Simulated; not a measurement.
Notes on LaCuS₂

```
S Cu La
1.0
     8.98783    0.00000    0.00000
     0.00000    7.43992    0.00000
    -4.72165    0.00000    5.23106
S Cu La
8 4 4
Direct
  0.58770 0.22800 0.58580
  0.41230 0.72800 0.91420
  0.41230 0.77200 0.41420
  0.58770 0.27200 0.08580
  0.08580 0.38220 0.30620
  0.91420 0.88220 0.19380
  0.91420 0.61780 0.69380
  0.08580 0.11780 0.80620
  0.91000 0.15230 0.97950
  0.09000 0.65230 0.52050
  0.09000 0.84770 0.02050
  0.91000 0.34770 0.47950
  0.30700 0.05460 0.60940
  0.69300 0.55460 0.89060
  0.69300 0.94540 0.39060
  0.30700 0.44540 0.10940
```

Single point with r2SCAN, no spin polarisation. Cutoff 500 eV, PAW datasets, 4×4×5 Γ-centred k mesh, fermi-dirac filling (width 0.1 eV).

**Question.** Which atom feels the largest force, and which way?

**Answer.** The largest is on S5 (and as large on other atoms): 0.35 eV/Å, components (-0.34, -0.08, -0.07). It makes 71° with the line to a nearest neighbour, Cu9 at 2.42 Å.

**Question.** Is it stable against the elements?

**Answer.** -1.67 eV an atom against the elements' usual phases (free molecules for gases, crystals otherwise, with no correction for O₂ or N₂), so it is bound against them; other compounds may still compete. Relaxing would lower it.

**Question.** Which orbitals make up the band edges?

**Answer.** Within 0.7 eV of the edges, the states project mainly on Cu d (53 %) and S p (38 %) below the gap and on La d (47 %) and La f (22 %) above it.

**Question.** Metal or insulator? Give the gap.

**Answer.** The gap on the k mesh is 1.55 eV; the mesh may miss the band edges, so the true gap of this level can be smaller.

Origin: a database entry at a rescaled volume. Caveats: an odd or shifted mesh can miss the band edges, so this level's true gap may be smaller; f levels without a U or exact exchange are poorly placed.

Run time: the run behind this (16 atoms in its input) took 8.1 min of wall time on one thread (processor not recorded). The program was a development build.
